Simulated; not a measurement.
## Al2O3: ideal shear of a crystal plane

The calculation used DFT LDA, scalar-relativistic, plane waves, PAW. Cutoff 420 eV, Γ-centred 8×5×3 k-points, Gaussian smearing of 0.05 eV. No spin polarisation. Energies are free energies at this smearing, counted from the undisturbed cell; pressure is positive in compression.

Reference structure (relaxed at this level; this form isn't the usual structure):

```yaml
crystal:
  lattice:
    - [0.00000, 0.00000, -2.97459]
    - [-4.59259, 0.00000, 0.00000]
    - [0.00000, 9.57312, 0.00000]
  atoms:
    - { symbol: Al, position: [0.50000, 0.58612, 0.74650] }
    - { symbol: Al, position: [0.50000, 0.41388, 0.08450] }
    - { symbol: Al, position: [0.00000, 0.08612, 0.58450] }
    - { symbol: Al, position: [0.00000, 0.91388, 0.24650] }
    - { symbol: O, position: [0.50000, 0.26844, 0.63819] }
    - { symbol: O, position: [0.00000, 0.00000, 0.41550] }
    - { symbol: O, position: [0.00000, 0.23156, 0.13819] }
    - { symbol: O, position: [0.00000, 0.76844, 0.69281] }
    - { symbol: O, position: [0.50000, 0.73156, 0.19281] }
    - { symbol: O, position: [0.50000, 0.50000, 0.91550] }
```

The cut lies on the cell's a–b face, a (0 1 0) plane (indices in the standard cell, whose axes needn't be the Cartesian ones shown) of area 13.66 Å², between layers 1.62 Å apart. Vector c is tilted by f times 1·a − 1·b (length 5.472 Å) with the atoms' Cartesian places fixed: one unrelaxed fault a cell. The traction is dγ/du, the slope of γ against the slip u in Å.

| f | γ (mJ/m²) | traction (GPa) |
| --- | --- | --- |
| 0.0000 | 0 | 0.0 |
| 0.0833 | 372 | 17.5 |
| 0.1667 | 1510 | 29.9 |
| 0.2500 | 2873 | 28.0 |
| 0.3333 | 3963 | 19.4 |
| 0.4167 | 4630 | 10.0 |
| 0.5000 | 4867 | -0.1 |
| 0.5833 | 4535 | -15.4 |
| 0.6667 | 3461 | -30.7 |
| 0.7500 | 1929 | -33.3 |
| 0.8333 | 707 | -18.6 |
| 0.9167 | 179 | -6.7 |

Task: Read off the first barrier and the stress needed to climb it, and compare with Frenkel's sinusoid.

Result: The first sampled maximum lies at f = 0.500, a slip of 2.74 Å, with γ ≈ 4867 mJ/m², which stands in for the unstable fault energy γ_us, and the steepest sampled slope before it is 29.9 GPa. A sinusoid γ = γ_us sin²(πu/λ) with its maximum there has λ = 5.47 Å and a largest slope πγ_us/λ = 27.9 GPa (1 mJ/m² per Å = 0.01 GPa).

Task: Is there a metastable fault on this line?

Result: Apart from points where γ returns to about zero, no local minimum shows among the samples, so at this sampling the line offers no fault for a dislocation to split on; a fault can still lie off the line.

The cut is rigid; relaxing the faces lowers these energies and usually the stresses.

The gap closes along the scan, which can put kinks into the curve.

Cost: 12 runs of about 3 core-minutes in all, on Intel Xeon Platinum 8488C (Sapphire Rapids) (shared hosts).